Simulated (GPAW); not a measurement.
# YC2 (I4/mmm) in GPAW: single point with PBEsol

Aim: the single point of YC2 with PBEsol.

Program: GPAW 26.7.0. These are calculated values, not measurements. Logs are shortened: lines on timing, memory, paths and dates and some standing lists are left out, and cuts for length are marked. The log counts tension as positive stress, the text compression.

### Step 1. The crystal as given

The structure is tetragonal, space group I4/mmm (No. 139). The conventional cell has a = 3.677 Å, b = 3.677 Å, c = 6.188 Å, α = 90.00°, β = 90.00°, γ = 90.00°. Around Y (site symmetry 4/mmm) lie 10 C at 2.44 to 2.68 Å. C (site symmetry 4mm) has 1 C at 1.30 Å as nearest neighbours.

### Step 2. Single point, PBEsol

run.py

```python
from ase import Atoms
from ase.dft.bandgap import bandgap
from ase.io import write
from ase.units import GPa
from gpaw import GPAW, PW, setup_paths

setup_paths.insert(0, '.')

atoms = Atoms(['Y', 'C', 'C'],
              cell=[[-1.83855, 1.83855, 3.0941],
                    [1.83855, -1.83855, 3.0941],
                    [1.83855, 1.83855, -3.0941]],
              scaled_positions=[[0.0, 0.0, 0.0],
                                [0.6049, 0.6049, 0.0],
                                [0.3951, 0.3951, 0.0]],
              pbc=True)

calc = GPAW(mode=PW(600),
            xc='PBEsol',
            kpts={'size': (8, 8, 8), 'gamma': True},
            occupations={'name': 'fermi-dirac', 'width': 0.05},
            nbands=21,
            maxiter=120,
            txt='gpaw.txt')
atoms.calc = calc
energy = atoms.get_potential_energy()
forces = atoms.get_forces()
stress = atoms.get_stress()
calc.write('gs.gpw')
write('result.traj', atoms)
print(f'Energy: {energy:.6f} eV')
print('Forces (eV/A):')
print(forces.round(4))
print('Stress (GPa):', (stress / GPa).round(3))
print('Fermi level:', round(calc.get_fermi_level(), 4), 'eV')
print(f'Gap: {bandgap(calc)[0]:.4f} eV, direct: {bandgap(calc, direct=True)[0]:.4f} eV')
```

Potentials or basis: PAW data sets generated in the run's folder for this functional, pw.

On the command line:

```bash
$ gpaw-setup -f PBEsol C Y
$ OMP_NUM_THREADS=1 python run.py
```

gpaw.txt:

```text
__  _  _
 | _ |_)|_||  |
 |__||  | ||/\| - 26.7.0

Input parameters:
  mode=PW(ecut=600.0),
  kpts=MonkhorstPack(size=(8, 8, 8), gamma=True),
  maxiter=120,
  nbands=21,
  occupations=Occupations(name='fermi-dirac', width=0.05),
  xc=XC(name='PBEsol')

Diagonalizing LCAO Hamiltonian
Converting LCAO to pw mode

       C
       C

       Y

Atoms  # Å, Bohr magnetons
|   | symbol |         x |         y |        z |    initial magnetic moments |
|---|--------|-----------|-----------|----------|-----------------------------|
| 0 |      Y |  0.000000 |  0.000000 | 0.000000 | ( 0.0000,  0.0000,  0.0000) |
| 1 |      C | -0.000000 |  0.000000 | 3.743242 | ( 0.0000,  0.0000,  0.0000) |
| 2 |      C |  0.000000 | -0.000000 | 2.444958 | ( 0.0000,  0.0000,  0.0000) |

Unit cell  # Å
| periodic |         x |         y |         z |  lengths |     angles |
|----------|-----------|-----------|-----------|----------|------------|
|      yes | -1.838550 |  1.838550 |  3.094100 | 4.041533 | 125.881193 |
|      yes |  1.838550 | -1.838550 |  3.094100 | 4.041533 | 125.881193 |
|      yes |  1.838550 |  1.838550 | -3.094100 | 4.041533 |  80.083496 |

Number of symmetries: 16
Symmetry operations  # r_c * U_cc + t_c -> r_c
|    | kind |            matrix            |
|----|------|------------------------------|
|  0 |  σ   |  1, 1, 1,  0, 0,-1,  0,-1, 0 |
|  1 |  C4  |  1, 1, 1,  0, 0,-1, -1, 0, 0 |
|  2 |  E   |  1, 0, 0,  0, 1, 0,  0, 0, 1 |
|  3 |  σ   |  1, 0, 0,  0, 1, 0, -1,-1,-1 |
|  4 |  σ   |  0, 1, 0,  1, 0, 0,  0, 0, 1 |
|  5 |  C2  |  0, 1, 0,  1, 0, 0, -1,-1,-1 |
|  6 |  C2  |  0, 0, 1, -1,-1,-1,  1, 0, 0 |
|  7 |  S4  |  0, 0, 1, -1,-1,-1,  0, 1, 0 |
|  8 |  C4  |  0, 0,-1,  1, 1, 1,  0,-1, 0 |
|  9 |  σ   |  0, 0,-1,  1, 1, 1, -1, 0, 0 |
| 10 |  σ   |  0,-1, 0, -1, 0, 0,  1, 1, 1 |
| 11 |  C2  |  0,-1, 0, -1, 0, 0,  0, 0,-1 |
| 12 |  C2  | -1, 0, 0,  0,-1, 0,  1, 1, 1 |
| 13 |  i   | -1, 0, 0,  0,-1, 0,  0, 0,-1 |
| 14 |  S4  | -1,-1,-1,  0, 0, 1,  1, 0, 0 |
| 15 |  C2  | -1,-1,-1,  0, 0, 1,  0, 1, 0 |

BZ-sampling:
  Number of BZ points: 512
  Number of IBZ points: 59

  Monkhorst-Pack size: [8, 8, 8]
  Monkhorst-Pack shift: [0.0625, 0.0625, 0.0625]

K-points  # in reciprocal-cell coordinates
|     |                                coordinates |     weight |
|-----|--------------------------------------------|------------|
|   0 | (  0.00000000,   0.00000000,   0.00000000) | 0.00195312 |
|   1 | (  0.12500000,  -0.12500000,   0.00000000) | 0.00781250 |
|   2 | (  0.12500000,  -0.12500000,   0.12500000) | 0.00781250 |
|   3 | (  0.12500000,   0.00000000,   0.00000000) | 0.01562500 |
|   4 | (  0.12500000,   0.12500000,  -0.12500000) | 0.00390625 |
|   5 | (  0.25000000,  -0.25000000,   0.00000000) | 0.00781250 |
|   6 | (  0.25000000,  -0.25000000,   0.12500000) | 0.01562500 |
|   7 | (  0.25000000,  -0.25000000,   0.25000000) | 0.00781250 |
|   8 | (  0.25000000,  -0.12500000,   0.00000000) | 0.03125000 |
|   9 | (  0.25000000,  -0.12500000,   0.12500000) | 0.01562500 |
| ... |                                            |            |
|  58 | (  0.50000000,   0.50000000,   0.50000000) | 0.00195312 |

Plane wave coefficients: 1428
Cutoff: 600.0 eV

Spin-components: 1 (collinear spins)
Bands:           21
Projectors:      16
Spin-degeneracy: 2
Datatype:        complex128

Parallelization:
  kpt:    1
  domain: 1
  band:   1

Density:
  Valence electrons: 19.0
  Components: 1
  Grid points: [24 24 24]
  Charge: 0.0  # |e|

Potential:
  Grid points: [24 24 24]

species:
  Y:
    name:    Yttrium
    Z:       39.0
    valence: 11
    core:    28
    charge:  0.0  # [|e|]
    compensation charges:
      type: gauss
      rc: 0.40  # [Å]
      lmax: 2
    cutoffs:
      filter: 2.39  # [Å]
      core: 1.70  # [Å]
    projectors
    | kind |    occ | energy [eV] | rcut [Å] |
    |------|--------|-------------|----------|
    |   4s |  2.000 |     -47.929 |    1.328 |
    |   5s |  2.000 |      -4.119 |    1.328 |
    |   4p |  6.000 |     -27.892 |    1.318 |
    |   5p |  0.000 |      -1.425 |    1.318 |
    |   4d |  1.000 |      -2.527 |    1.286 |
    |    d |        |      24.684 |    1.286 |

    Using partial waves for Y as LCAO basis

  C:
    name:    Carbon
    Z:       6.0
    valence: 4
    core:    2
    charge:  0.0  # [|e|]
    compensation charges:
      type: gauss
      rc: 0.20  # [Å]
      lmax: 2
    cutoffs:
      filter: 1.14  # [Å]
      core: 1.14  # [Å]
    projectors
    | kind |    occ | energy [eV] | rcut [Å] |
    |------|--------|-------------|----------|
    |   2s |  2.000 |     -13.648 |    0.635 |
    |   2p |  2.000 |      -5.232 |    0.635 |
    |    s |        |      13.563 |    0.635 |
    |    p |        |      21.979 |    0.635 |
    |    d |        |       0.000 |    0.635 |

    Using partial waves for C as LCAO basis

Reference energy: -94083.362653  # eV

eigensolver:
  PPCG
  Converge bands: occupied
  niter=2

density mixing:
  MSR1-Mixer
  Pratt-step length: 0.05
  Maximum mixing coefficient: 0.75
  Old densities: 10
  SVD Regularization: 0.005
  Good broyden scale: 1.0
  Trust region scale: 1.0
  Backstep threshold: 4.0
  History deletion threshold: 6.0
  Fourier metric: weight=20.0, sigma=0.015

occupation numbers:
  Fermi-Dirac:
    width: 0.0500  # eV

poisson solver:
  ecut: 4800.0  # eV

xc functional:
  name: PBEsol with 2 nearest neighbor stencil

convergence criteria:
- Maximum [total energy] change in last 3 cyles: 0.0005 eV / valence electron
- Maximum integral of absolute [dens]ity change: 0.0001 electrons / valence electron
- Maximum integral of absolute [eigenst]ate change: 4e-08 eV^2 / valence electron
maximum number of iterations: 120

SCF iterations
|iter     | |      energy | eigst |  dens |
|---------|-|-------------|-------|-------|
|iter:   1| |  -27.284004 | +0.19 |       |
|iter:   2| |  -26.764031 | -2.17 | -0.89 |
|iter:   3| |  -25.029142 | -1.20 | -0.95 |
|iter:   4| |  -25.016295 | -3.02 | -1.64 |
|iter:   5| |  -25.016422 | -3.54 | -2.00 |
|iter:   6| |  -25.016487c| -5.08 | -2.81 |
|iter:   7| |  -25.016495c| -6.25 | -3.41 |
|iter:   8| |  -25.016495c| -7.77c| -4.15c|

Converged in 8 steps
Energy contributions relative to reference atoms: (reference = -94083.362653)

Energy contributions:
  Kinetic:          17.122849
  Coulomb:         -17.983121
  Zero:             -0.221370
  External:          0.000000
  Xc:              -23.931829
  Entropy:          -0.006048
  Spinorbit:         0.000000
  ----------------------------
  Free energy:     -25.019519
  Extrapolated:    -25.016495

dipole moment: (-14.181485, -14.181485, 0.733176)  # |e|*Ang

Fermi level: 8.113
Eigenvalues  # (at kpt = [0.000, 0.000, 0.000])
| band index |      eig [eV] | occ [0-2] |
|------------|---------------|-----------|
|          0 |       -34.376 |     2.000 |
|        ... |               |           |
|          3 |       -14.196 |     2.000 |
|          4 |        -7.387 |     2.000 |
|          5 |         2.389 |     2.000 |
|          6 |         3.410 |     2.000 |
|          7 |         4.881 |     2.000 |
|          8 |         4.881 |     2.000 |
[... 8 lines left out ...]
|         17 |        17.596 |     0.000 |
|         18 |        19.659 |     0.000 |
|        ... |               |           |
|         20 |        25.653 |     0.000 |

No gap
No difference between direct/indirect transitions

Forces  # eV/Ang
|        x |        y |        z |
|----------|----------|----------|
|  0.00000 |  0.00000 |  0.00000 |  # Y    0
|  0.00000 | -0.00000 |  0.27405 |  # C    1
| -0.00000 |  0.00000 | -0.27405 |  # C    2

Stress tensor  # eV/Ang^3
|        x |        y |        z |
|----------|----------|----------|
| 0.026452 | 0.000000 | 0.000000 |
| 0.000000 | 0.026452 | 0.000000 |
| 0.000000 | 0.000000 | 0.018268 |

# Writing to gs.gpw (mode='')
```

stdout:

```text
Energy: -25.016495 eV
Forces (eV/A):
[[ 0.      0.      0.    ]
 [ 0.     -0.      0.2741]
 [-0.      0.     -0.2741]]
Stress (GPa): [4.238 4.238 2.927 0.    0.    0.   ]
Fermi level: 8.1131 eV
Gap: 0.0000 eV, direct: 0.0000 eV
```

Run time: 41 s. Hardware: 1 thread of Arm Neoverse V1, shared host; peak memory 0.18 GiB.

Results:

```yaml
Free_energy: -25.0195 eV
Pressure: -3.8 GPa
Largest_force: 0.274 eV/Å
Band_gap_on_the_k_mesh: none (metal or under the smearing width)
```

Forces on the atoms (eV/Å):
```
Y    0.000  0.000  0.000
C    0.000  0.000  0.274
C    0.000  0.000 -0.274
```

Levels at points of the mesh, in eV from the Fermi level:
```csv
k point,band 8,band 9,band 10,band 11,band 12,band 13
"(0.00, 0.00, 0.00)",-3.23,-3.23,-0.48,-0.48,0.45,2.47
"(0.50, 0.00, 0.50)",-4.83,-3.12,2.02,3.01,3.31,3.65
"(0.50, 0.50, 0.00)",-3.93,-3.78,-2.80,2.64,4.16,5.24
"(0.50, 0.50, 0.50)",-3.92,-2.69,-0.85,3.60,4.01,4.02
```

Caveat: the cutoff is short for stress and forces, so pressures can be off by a GPa or more.
